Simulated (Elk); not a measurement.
## HoTe (Fm-3m): Fourier components of the computed spin density

```
Ho Te
1.0
     0.00000    3.04500    3.04500
     3.04500    0.00000    3.04500
     3.04500    3.04500    0.00000
Ho Te
1 1
Cartesian
  0.0000 0.0000 0.0000
  3.0450 3.0450 3.0450
```

Geometry: a structure as deposited in COD; nothing is relaxed.

Functional, mesh and filling: LDA, 8×8×8 k mesh, Fermi–Dirac smearing of 0.05 eV. Elk is version 11.2.3 with local patches, all-electron APW+lo. Site moments are integrated in spheres about the atoms. Seed fields start moments on Ho1↑.

Site moments (μB): Ho1 3.35, Te2 -0.02. Cell moment 3.29 μB.

F_M is the Fourier component of the spin density over the cell (no orbital part, no thermal factor), F_c that of the electron density; indices refer to the reciprocal vectors of the cell shown.

| h k l | equivalent reflections | sin θ/λ (1/Å) | size of F_M (μB/cell) | size of F_c (e/cell) |
| --- | --- | --- | --- | --- |
| 0 0 0 | 1 | 0.000 | 3.286 | 119.00 |
| 0 1 0 | 8 | 0.142 | 2.993 | 14.38 |
| 1 0 1 | 6 | 0.164 | ? | 102.37 |
| -2 -1 -1 | 12 | 0.232 | 2.485 | 93.30 |
| 1 0 2 | 24 | 0.272 | 2.242 | 13.51 |
| 0 -2 0 | 8 | 0.284 | 2.158 | 86.88 |
| 0 -2 -2 | 6 | 0.328 | 1.909 | 81.97 |
| 2 -1 0 | 24 | 0.358 | 1.737 | 12.12 |
| -2 -1 1 | 24 | 0.367 | ? | 77.71 |
| 1 1 -2 | 24 | 0.402 | 1.488 | ? |
| 3 0 0 | 8 | 0.427 | 1.345 | 11.22 |
| -3 -2 0 | 24 | 0.427 | 1.374 | 11.20 |
| 2 -2 0 | 12 | 0.464 | 1.213 | 68.34 |
| 1 -1 3 | 48 | 0.486 | 1.110 | 10.52 |
| -1 -1 -4 | 24 | 0.493 | 1.058 | 65.96 |
| 0 -3 -3 | 6 | 0.493 | 1.066 | 65.98 |
| -1 -4 -3 | 24 | 0.519 | 0.969 | 63.80 |
| 0 -4 -1 | 24 | 0.538 | 0.867 | 10.02 |

**Question.** What belongs in the row "1 1 -2", column "size of F_c (e/cell)"?

**Answer.** 74.16.

**Question.** What belongs in the row "1 0 1", column "size of F_M (μB/cell)"?

**Answer.** 2.885.

**Question.** Give the missing entry: row "-2 -1 1", column "size of F_M (μB/cell)".

**Answer.** 1.690.

**Question.** One atom carries nearly all of the moment. What form factor |F_M|/|F_M(000)| does (1 0 1) give?

**Answer.** 0.88 at sin θ/λ = 0.164 1/Å.

Elk makes no search for lower states. Without U a semilocal functional puts the f levels too near the Fermi level, which can change moments and the order of magnetic states; site and cell moments are spin moments. Spin–orbit coupling is left out although heavy atoms are present. With open f shells a run can end in a state that isn't the lowest. The state reached may lie above the lowest one, so it isn't offered as the ground state. None of this fixes the real material's magnetic order: only patterns that fit the cell were computed, at zero temperature, with a functional that can overstate moments.

Cost: the Elk run behind this (2 atoms in its input) took 48 s of wall time on 2 threads of Arm Neoverse V1. The command was `OMP_NUM_THREADS=2 elk`. The host was shared with other jobs, which can slow a run.
